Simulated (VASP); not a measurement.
# GaAgSe2 (I-42d) in VASP: a series of runs

The runs below take GaAgSe2 through optical spectrum, density of states, with vdW-DF2, MS2.

Program: VASP 6.6.1. These are calculated values, not measurements. Logs are shortened: lines on timing, memory, paths and dates and some standing lists are left out, and cuts for length are marked.

## Step 1: The structure

The structure is tetragonal, space group I-42d (No. 122). Conventional cell: a = 5.992 Å, b = 5.992 Å, c = 10.883 Å, α = 90.00°, β = 90.00°, γ = 90.00°. Around Ag (site symmetry -4) lie 4 Se at 2.66 Å. Around Se (site symmetry 2) lie 2 Ga at 2.39 Å and 2 Ag at 2.66 Å. Ga (site symmetry -4) has 4 Se at 2.39 Å as nearest neighbours.

## Step 2: Optical spectrum, vdW-DF2 (volume scaled by 1.04)

Contents of INCAR:

```
AGGAC = 0.0 ; ALGO = Normal
CSHIFT = 0.05 ; EDIFF = 1E-6
ENCUT = 900 ; GGA = ML
ISIF = 2 ; ISMEAR = -5
LASPH = True ; LCHARG = False
LOPTICS = True ; LREAL = False
LUSE_VDW = True ; LWAVE = False
NBANDS = 60 ; NEDOS = 2000
NELM = 80 ; PREC = Accurate
SIGMA = 0.05 ; ZAB_VDW = -1.8867
```

Contents of KPOINTS:

```
k-points
0
Gamma
  6 6 6
```

Contents of POSCAR:

```
GaAgSe2
1.0
   -3.0354762318      3.0354762318      5.5131068959
    3.0354762318     -3.0354762318      5.5131068959
    3.0354762318      3.0354762318     -5.5131068959
Ag Se Ga
2 4 2
Cartesian
    0.0000000000      3.0354762318      2.7565534480
    0.0000000000      0.0000000000      0.0000000000
    1.5177381159     -1.2852206365      4.1348301719
    1.2852206365      1.5177381159      6.8913836199
    1.5177381159      4.3206968683     -1.3782767240
    1.7502555953      1.5177381159      1.3782767240
    3.0354762318      0.0000000000      2.7565534480
    0.0000000000      0.0000000000      5.5131068959
```

Potentials or basis: VASP PAW PBE potentials, release 64 (Ag, Se, Ga_h).

Command:

```bash
$ cat potpaw_PBE.64/Ag/POTCAR potpaw_PBE.64/Se/POTCAR potpaw_PBE.64/Ga_h/POTCAR > POTCAR
$ mpirun -np 1 vasp_std > vasp.out
```

OUTCAR:

```text
EDIFF = 1E-6
   ENCUT = 900
   GGA = ML
   ISIF = 2
   ISMEAR = -5
   LASPH = True
   LREAL = False
   NELM = 80
   PREC = Accurate

 ion  position               nearest neighbor table
   1  0.750  0.250  0.500-   5 2.70   3 2.70   6 2.70   4 2.70
   2  0.000  0.000  0.000-   3 2.70   4 2.70   5 2.70   6 2.70
   3  0.163  0.625  0.038-   7 2.42   8 2.42   1 2.70   2 2.70
   4  0.875  0.837  0.462-   7 2.42   8 2.42   2 2.70   1 2.70
   5  0.587  0.125  0.962-   7 2.42   8 2.42   1 2.70   2 2.70
   6  0.375  0.413  0.538-   7 2.42   8 2.42   1 2.70   2 2.70
   7  0.250  0.750  0.500-   3 2.42   5 2.42   4 2.42   6 2.42
   8  0.500  0.500  0.000-   4 2.42   5 2.42   3 2.42   6 2.42

  LATTYP: Found a body centered tetragonal cell.
 ALAT       =     6.0709524636
 C/A-ratio  =     1.8162246959

  Lattice vectors:

 A1 = (  -3.0354762318,   3.0354762318,   5.5131068959)
 A2 = (   3.0354762318,  -3.0354762318,   5.5131068959)
 A3 = (   3.0354762318,   3.0354762318,  -5.5131068959)

Analysis of symmetry for initial positions (statically):
=====================================================================
 Subroutine PRICEL returns:
 Original cell was already a primitive cell.

 Routine SETGRP: Setting up the symmetry group for a
 body centered tetragonal supercell.

 Subroutine GETGRP returns: Found  8 space group operations
 (whereof  4 operations were pure point group operations)
 out of a pool of 16 trial point group operations.

The static configuration has the point symmetry S_4 .
 The point group associated with its full space group is D_2d.

Analysis of symmetry for dynamics (positions and initial velocities):
=====================================================================
 Subroutine PRICEL returns:
 Original cell was already a primitive cell.

 Routine SETGRP: Setting up the symmetry group for a
 body centered tetragonal supercell.

 Subroutine GETGRP returns: Found  8 space group operations
 (whereof  4 operations were pure point group operations)
 out of a pool of 16 trial point group operations.

The dynamic configuration has the point symmetry S_4 .
 The point group associated with its full space group is D_2d.

 Subroutine INISYM returns: Found  8 space group operations
 (whereof  4 operations are pure point group operations),
 and found     1 'primitive' translations

----------------------------------------------------------------------------------------

                                     Primitive cell

  volume of cell :     203.1936

  direct lattice vectors                    reciprocal lattice vectors
    -3.035476232  3.035476232  5.513106896     0.000000000  0.164718799  0.090692963
     3.035476232 -3.035476232  5.513106896     0.164718799  0.000000000  0.090692963
     3.035476232  3.035476232 -5.513106896     0.164718799  0.164718799  0.000000000

  length of vectors
     6.987315619  6.987315619  6.987315619     0.188035891  0.188035891  0.232947560

  position of ions in fractional coordinates (direct lattice)
     0.750000000  0.250000000  0.500000000
     0.000000000  0.000000000  0.000000000
     0.163300000  0.625000000  0.038300000
     0.875000000  0.836700000  0.461700000
     0.586700000  0.125000000  0.961700000
[... 116 lines left out ...]
   IVDW_NL    =     1    kernel type
   BPARAM     = 6.3000
   IVDW    =     0    specifies the selected vdW correction
   LEPSILON=     F    determine dielectric tensor
   LRPA    =     F    only Hartree local field effects (RPA)
 non-spin polarized calculation
 Fermi weights with tetrahedron method with Bloechl corrections
  energy-cutoff  :      900.00
  volume of cell :      203.19
 maximum number of plane-waves:     12496
 NGX is ok and might be reduce to    70
   NGX = 35   NGY = 35   NGZ = 35

 number of electron      72.0000002 magnetization

 Free energy of the ion-electron system (eV)
  ---------------------------------------------------
  ext. energy  EPLUGINS =         0.00000000
  ---------------------------------------------------
  free energy    TOTEN  =        -6.31872135 eV

  energy without entropy =       -6.31872135  energy(sigma->0) =       -6.31872135

 E-fermi :   3.1914     XC(G=0):  -9.1147

 val. band max:        3.1885293362   @ k =   0.0000   0.0000   0.0000
 cond. band min:       3.4160969671   @ k =   0.0000   0.0000   0.0000
 fundamental gap:      0.2275676309
 Fermi energy:         3.1914262557

 k-point     1 :       0.0000    0.0000    0.0000
  band No.  band energies     occupation
      1     -11.9560      2.00000
      2     -11.9531      2.00000
      3     -11.9531      2.00000
      4     -11.8253      2.00000
      5     -11.8123      2.00000
      6     -11.8123      2.00000
[... 1213 lines left out ...]
     47      10.6647      0.00000
     48      10.8778      0.00000

 [... further k-points ...]

 [bands above 48 left out]

------------------------ aborting loop because EDIFF is reached ----------------------------------------

  FORCE on cell =-STRESS in cart. coord.  units (eV):
  Direction    XX          YY          ZZ          XY          YZ          ZX
  --------------------------------------------------------------------------------------
  -------------------------------------------------------------------------------------
  Total        7.6841744      7.6841744      7.1159433      0.0000000      0.0000000      0.0000000
  in kB       60.5895490     60.5895490     56.1090584      0.0000000      0.0000000      0.0000000
  external PRESSURE =      59.0960521 kB  Pullay stress =       0.0000000 kB

 VOLUME and BASIS-vectors are now :
 -----------------------------------------------------------------------------
  energy-cutoff  :      900.00
  volume of cell :      203.19
      direct lattice vectors                 reciprocal lattice vectors
    -3.035476232  3.035476232  5.513106896     0.000000000  0.164718799  0.090692963
     3.035476232 -3.035476232  5.513106896     0.164718799  0.000000000  0.090692963
     3.035476232  3.035476232 -5.513106896     0.164718799  0.164718799  0.000000000

 POSITION                                       TOTAL-FORCE (eV/Angst)
 -----------------------------------------------------------------------------------
      0.00000      3.03548      2.75655         0.000000      0.000000     -0.000000
      0.00000      0.00000      0.00000         0.000000      0.000000      0.000000
      1.51774     -1.28522      4.13483         0.000000     -0.489702     -0.000000
      1.28522      1.51774      6.89138         0.489702      0.000000     -0.000000
      1.51774      4.32070     -1.37828         0.000000      0.489702     -0.000000
      1.75026      1.51774      1.37828        -0.489702      0.000000     -0.000000
      3.03548      0.00000      2.75655         0.000000      0.000000      0.000000
      0.00000      0.00000      5.51311         0.000000      0.000000     -0.000000
 -----------------------------------------------------------------------------------
    total drift:                               -0.000007     -0.000007     -0.000004

  FREE ENERGIE OF THE ION-ELECTRON SYSTEM (eV)
  ---------------------------------------------------
  free  energy   TOTEN  =        -6.3187213499 eV

  energy  without entropy=       -6.3187213499  energy(sigma->0) =       -6.31872135

Total vdW correction in eV:     14.6530756

 electrical conductivity sigma (Mega S m-1) (frequency dependency in vasprun.xml)
  --------------------------------------------------------------------------------------
       0.000       0.000       0.000
       0.000       0.000       0.000
       0.000       0.000       0.000

  frequency dependent IMAGINARY DIELECTRIC FUNCTION (independent particle, no local field effects) density-density
     E(ev)      X         Y         Z        XY        YZ        ZX
  --------------------------------------------------------------------------------------------------------------
     0.00000     0.00000     0.00000     0.00000     0.00000     0.00000     0.00000
     0.32921     0.07619     0.07619     0.80537     0.00000     0.00000     0.00000
     0.65842     0.41252     0.41252     5.55429     0.00000     0.00000     0.00000
     0.98763     1.68175     1.68175    15.27896     0.00000     0.00000    -0.00000
     1.31685     4.18141     4.18141    17.79485     0.00000     0.00000    -0.00000
     1.64606     6.08362     6.08362     5.91175     0.00000     0.00000     0.00000
[... 92 lines left out ...]
    32.26274     0.00080     0.00080     0.00082     0.00000     0.00000    -0.00000
    32.59195     0.00077     0.00077     0.00079     0.00000     0.00000    -0.00000

  frequency dependent      REAL DIELECTRIC FUNCTION (independent particle, no local field effects) density-density
     E(ev)        X           Y           Z          XY          YZ          ZX
  --------------------------------------------------------------------------------------------------------------
     0.00000    10.76192    10.76192    17.47671     0.00000     0.00000     0.00000
     0.32921    10.98179    10.98179    18.93836     0.00000     0.00000     0.00000
     0.65842    11.79027    11.79027    21.70560     0.00000     0.00000     0.00000
     0.98763    12.84340    12.84340    19.84543     0.00000     0.00000     0.00000
     1.31685    13.30266    13.30266     4.30696     0.00000     0.00000     0.00000
     1.64606    10.52176    10.52176     0.96139     0.00000     0.00000    -0.00000
[... 92 lines left out ...]
    32.26274     0.76841     0.76841     0.76362     0.00000    -0.00000     0.00000
    32.59195     0.77359     0.77359     0.76893     0.00000    -0.00000     0.00000

  frequency dependent IMAGINARY DIELECTRIC FUNCTION (independent particle, no local field effects) current-current
     E(ev)      X         Y         Z        XY        YZ        ZX
  --------------------------------------------------------------------------------------------------------------
     0.00000    50.55268    50.55268    51.23917     0.00000     0.00000    -0.00000
     0.32921     2.69366     2.69366     2.99171     0.00000     0.00000     0.00000
     0.65842     1.84760     1.84760     2.48957     0.00000     0.00000    -0.00000
     0.98763     1.96711     1.96711     2.55117     0.00000     0.00000    -0.00000
     1.31685     2.50469     2.50469     2.91214     0.00000    -0.00000    -0.00000
     1.64606     3.87345     3.87345     3.21209     0.00000     0.00000    -0.00000
[... 92 lines left out ...]
    32.26274     0.00008     0.00008     0.00009     0.00000     0.00000    -0.00000
    32.59195     0.00008     0.00008     0.00008     0.00000     0.00000    -0.00000

  frequency dependent      REAL DIELECTRIC FUNCTION (independent particle, no local field effects) current-current
     E(ev)        X           Y           Z          XY          YZ          ZX
  --------------------------------------------------------------------------------------------------------------
     0.00000     9.30441     9.30441     9.40197     0.00000     0.00000    -0.00000
     0.32921     9.47354     9.47354     9.68401     0.00000     0.00000    -0.00000
     0.65842     9.80217     9.80217     9.59955     0.00000     0.00000    -0.00000
     0.98763    10.05982    10.05982     9.45555     0.00000    -0.00000    -0.00000
     1.31685    10.56460    10.56460     9.49922     0.00000     0.00000    -0.00000
     1.64606    10.55992    10.55992     9.40409     0.00000    -0.00000     0.00000
[... 92 lines left out ...]
    32.26274     0.77435     0.77435     0.77455     0.00000    -0.00000     0.00000
    32.59195     0.77942     0.77942     0.77964     0.00000    -0.00000     0.00000
```

Run time: 14 min. Hardware: 1 thread of Intel Xeon 6975P-C (Granite Rapids), shared host; peak memory 2.7 GiB.

What came out:

```yaml
Free_energy: -6.3187 eV
Pressure: 5.9 GPa
Largest_force: 0.490 eV/Å
Band_gap_on_the_k_mesh: 0.23 eV, direct
```

Forces in eV/Å, atoms in the order of the input:
```
Ag   0.000  0.000  0.000
Ag   0.000  0.000  0.000
Se   0.000 -0.490  0.000
Se   0.490  0.000  0.000
Se   0.000  0.490  0.000
Se  -0.490  0.000  0.000
Ga   0.000  0.000  0.000
Ga   0.000  0.000  0.000
```

Stress tensor (GPa, compression positive):
```
6.06 0.00 0.00
0.00 6.06 0.00
0.00 0.00 5.61
```

Dielectric function (mean over the directions given):
| energy (eV) | real part | imaginary part |
| --- | --- | --- |
| 0.30 | 13.51 | 0.25 |
| 0.79 | 15.46 | 3.50 |
| 1.28 | 10.71 | 8.83 |
| 1.78 | 8.49 | 5.02 |
| 2.27 | 9.57 | 8.37 |
| 2.77 | 7.04 | 7.01 |
| 3.26 | 5.24 | 6.09 |
| 3.75 | 5.43 | 8.98 |
| 4.25 | 5.44 | 7.34 |
| 4.74 | 3.07 | 9.16 |
| 5.33 | 2.13 | 7.95 |
| 5.83 | 1.62 | 8.23 |
| 6.32 | -0.73 | 7.96 |
| 6.81 | -0.39 | 6.58 |
| 7.31 | -2.19 | 6.31 |
| 7.80 | -3.01 | 4.75 |
| 8.30 | -2.43 | 3.60 |
| 8.79 | -2.14 | 2.97 |
| 9.28 | -1.85 | 2.47 |
| 9.78 | -1.66 | 2.21 |
| 10.37 | -1.66 | 1.70 |
| 10.86 | -1.45 | 1.44 |
| 11.36 | -1.29 | 1.28 |
| 11.85 | -1.17 | 0.96 |
| 12.35 | -0.93 | 0.85 |
| 12.84 | -0.79 | 0.73 |
| 13.33 | -0.71 | 0.62 |
| 13.83 | -0.59 | 0.57 |
| 14.32 | -0.44 | 0.53 |
| 14.81 | -0.41 | 0.44 |
| 15.41 | -0.44 | 0.33 |
| 15.90 | -0.30 | 0.17 |
| 16.39 | -0.15 | 0.08 |
| 16.89 | -0.02 | 0.09 |
| 17.38 | 0.06 | 0.06 |
| 17.88 | 0.14 | 0.07 |
| 18.37 | 0.21 | 0.11 |
| 18.86 | 0.24 | 0.07 |
| 19.36 | 0.30 | 0.06 |
| 19.95 | 0.34 | 0.07 |

Caveat: spectra need much finer meshes, so this one isn't converged; independent-particle spectra lack excitons; the PAW data sets were made with another functional, which shifts forces and pressure a little.

## Step 3: Density of states, MS2

Contents of INCAR:

```
SYSTEM = GaAgSe2
  ALGO = Normal
  EDIFF = 1E-6
  ENCUT = 520
  ISIF = 2
  ISMEAR = -5
  LASPH = .TRUE.
  LCHARG = .FALSE.
  LMAXMIX = 4
  LMIXTAU = .TRUE.
  LORBIT = 11
  LREAL = .FALSE.
  LWAVE = .FALSE.
  METAGGA = MS2
  NBANDS = 46
  NEDOS = 2001
  NELM = 80
  PREC = Accurate
  SIGMA = 0.05
```

Contents of KPOINTS:

```
k-points
0
G
  6 6 6
  0 0 0
```

Contents of POSCAR:

```
GaAgSe2
6.8966
   -0.434424209031      0.434424209031      0.789011976916
    0.434424209031     -0.434424209031      0.789011976916
    0.434424209031      0.434424209031     -0.789011976916
Ag Se Ga
2 4 2
Direct
    0.7500000000      0.2500000000      0.5000000000
    0.0000000000      0.0000000000      0.0000000000
    0.1633000000      0.6250000000      0.0383000000
    0.8750000000      0.8367000000      0.4617000000
    0.5867000000      0.1250000000      0.9617000000
    0.3750000000      0.4133000000      0.5383000000
    0.2500000000      0.7500000000      0.5000000000
    0.5000000000      0.5000000000      0.0000000000
```

Potentials or basis: VASP PAW PBE potentials, release 64 (Ag, Se, Ga_d).

Command:

```bash
$ cat potpaw_PBE.64/Ag/POTCAR potpaw_PBE.64/Se/POTCAR potpaw_PBE.64/Ga_d/POTCAR > POTCAR
$ mpirun -np 1 vasp_std > vasp.out
```

Wall time 17 min (1 thread of Intel Xeon 6975P-C (Granite Rapids), shared host); peak memory 0.58 GiB.

Results (log left out):

```yaml
Free_energy: -29.8454 eV
Pressure: 0.7 GPa
Largest_force: 0.420 eV/Å
Band_gap_on_the_k_mesh: 0.84 eV, direct
Valence_electrons_inside_the_program's_atomic_spheres: Ag 9.87; Se 3.91; Ga 11.66
```

Forces in eV/Å, atoms in the order of the input:
```
Ag   0.000  0.000  0.000
Ag   0.000  0.000  0.000
Se   0.000 -0.420  0.000
Se   0.420  0.000  0.000
Se   0.000  0.420  0.000
Se  -0.420  0.000  0.000
Ga   0.000  0.000  0.000
Ga   0.000  0.000  0.000
```

Stress tensor (GPa, compression positive):
```
0.67 0.00 0.00
0.00 0.67 0.00
0.00 0.00 0.81
```

Levels at points of the mesh, in eV from the valence-band top:
| k point | band 34 | band 35 | band 36 | band 37 | band 38 | band 39 |
| --- | --- | --- | --- | --- | --- | --- |
| (0.00, 0.00, 0.00) | -0.24 | -0.24 | 0.00 | 0.84 | 2.63 | 3.28 |
| (0.50, 0.00, 0.00) | -1.45 | -0.73 | -0.36 | 2.82 | 3.23 | 4.03 |
| (0.50, 0.50, 0.00) | -0.81 | -0.50 | -0.50 | 2.13 | 2.13 | 3.76 |
| (0.50, 0.50, 0.50) | -1.27 | -0.87 | -0.87 | 2.97 | 2.97 | 3.05 |

States per cell in windows of 1 eV (zero at the valence-band top; states under -8 eV left out):
| from (eV) | total | Ag1_d | Ag2_d | Se3_p | Se4_p | Se5_p | Se6_p |
| --- | --- | --- | --- | --- | --- | --- | --- |
| -8.0 | 0.68 | 0.00 | 0.00 | 0.04 | 0.04 | 0.04 | 0.04 |
| -7.0 | 2.51 | 0.05 | 0.05 | 0.14 | 0.14 | 0.14 | 0.14 |
| -6.0 | 0.81 | 0.02 | 0.02 | 0.05 | 0.05 | 0.05 | 0.05 |
| -5.0 | 5.28 | 0.67 | 0.67 | 0.36 | 0.36 | 0.36 | 0.36 |
| -4.0 | 15.06 | 3.94 | 3.94 | 0.72 | 0.72 | 0.72 | 0.72 |
| -3.0 | 8.62 | 2.84 | 2.84 | 0.24 | 0.24 | 0.24 | 0.24 |
| -2.0 | 6.97 | 1.23 | 1.23 | 0.46 | 0.46 | 0.46 | 0.46 |
| -1.0 | 4.41 | 0.61 | 0.61 | 0.40 | 0.40 | 0.40 | 0.40 |
| 0.0 | 0.00 | 0.00 | 0.00 | 0.00 | 0.00 | 0.00 | 0.00 |
| 1.0 | 0.13 | 0.00 | 0.00 | 0.01 | 0.01 | 0.01 | 0.01 |
| 2.0 | 2.53 | 0.03 | 0.03 | 0.12 | 0.12 | 0.12 | 0.12 |
| 3.0 | 4.68 | 0.06 | 0.06 | 0.13 | 0.13 | 0.13 | 0.13 |
| 4.0 | 3.64 | 0.04 | 0.04 | 0.10 | 0.10 | 0.10 | 0.10 |
| 5.0 | 5.32 | 0.05 | 0.05 | 0.16 | 0.16 | 0.16 | 0.16 |
| 6.0 | 3.67 | 0.04 | 0.04 | 0.11 | 0.11 | 0.11 | 0.11 |
| 7.0 | 0.01 | 0.00 | 0.00 | 0.00 | 0.00 | 0.00 | 0.00 |

Caveat: the PAW data sets were made with another functional, which shifts forces and pressure a little.
